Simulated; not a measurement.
# ScCuO2: the cell at several levels of theory

The task here is to estimate one member of a computed series from the others.

Program: an electronic-structure code. PAW datasets, plane waves, zero pressure. Spin-unpolarised throughout; all numbers are computed.

## The cell

The symmetry is R-3m (No. 166, trigonal); conventional cell a = 3.216 Å, c = 17.089 Å, 12.75 Å³ an atom. Around Sc lie 6 O at 2.13 Å; around Cu lie 2 O at 1.80 Å; around O lie 1 Cu at 1.80 Å and 3 Sc at 2.13 Å.

As a file:

```xyz
4
Lattice="1.6078 0.9282 5.6963 -1.6078 0.9282 5.6963 0.0000 -1.8565 5.6963" Properties=species:S:1:pos:R:3 pbc="T T T"
Sc    0.0000    0.0000    8.5445
Cu    0.0000    0.0000    0.0000
O     0.0000    0.0000    1.7978
O     0.0000    0.0000   15.2912
```

Set-up of the first run:

The input, input.yaml:

```yaml
crystal:
  lattice:
    - [1.60775, 0.9282348953, 5.6963333333]
    - [-1.60775, 0.9282348953, 5.6963333333]
    - [0.0, -1.8564697906, 5.6963333333]
  atoms:
    - { symbol: Sc, position: [0.5, 0.5, 0.5] }
    - { symbol: Cu, position: [0.0, 0.0, 0.0] }
    - { symbol: O, position: [0.1052, 0.1052, 0.1052] }
    - { symbol: O, position: [0.8948, 0.8948, 0.8948] }
kpoints:
  mp_grid: { grid: [8, 8, 8] }
hamiltonian:
  xc: pbe
scf:
  occupations: { method: fermi_dirac, width: 0.02 }
relax:
  f_tol: 0.005
  cell: {}
```

Command:

```console
$ dft run input.yaml --threads 2 --pin off --max-ram 2211MiB --backend cpu --events-out ev --progress --plain --runs-dir out
```

Among the steps run: Relaxing with PBE; r2SCAN: cell and atoms; Relaxation with PBEsol; Relaxation with LDA; Relaxation with HSE06.

One table of the session follows, with a row left open; its other results are not shown here.

It belongs to the step «The cells side by side». 

| level | a (Å) | c (Å) | volume (Å³/atom) |
| --- | --- | --- | --- |
| PBE | 3.244 | 17.147 | 13.022 |
| r2SCAN | 3.216 | 17.031 | 12.711 |
| PBEsol | ? | ? | ? |
| LDA | 3.167 | 16.756 | 12.132 |
| HSE06 | 3.222 | 17.055 | 12.781 |

Q: Estimate the row for PBEsol from the others.

**Answer.** a (Å): 3.202; c (Å): 16.932; volume (Å³/atom): 12.531. In the column «a (Å)» it lies between LDA (3.167) and r2SCAN (3.216).

In words: From the start to the first minimum the volume moved by +2.1 %. LDA gives the smallest cell and PBE the largest; they differ by 7.3 % in volume, a mean of 2.4 % in length. The meshes differ: PBE 8×8×8, r2SCAN 8×8×8, PBEsol 8×8×8, LDA 8×8×8, HSE06 6×6×6.

Wall-clock times with 4 atoms in the input: PBE relaxation, 12 s; PBEsol relaxation, 13 s; LDA relaxation, 14 s; r2SCAN relaxation, 20 s; HSE06 relaxation, 5.2 min. They ran on 2 threads (processor not recorded). The times give a sense of scale, and aren't a controlled comparison. The program was a development build.
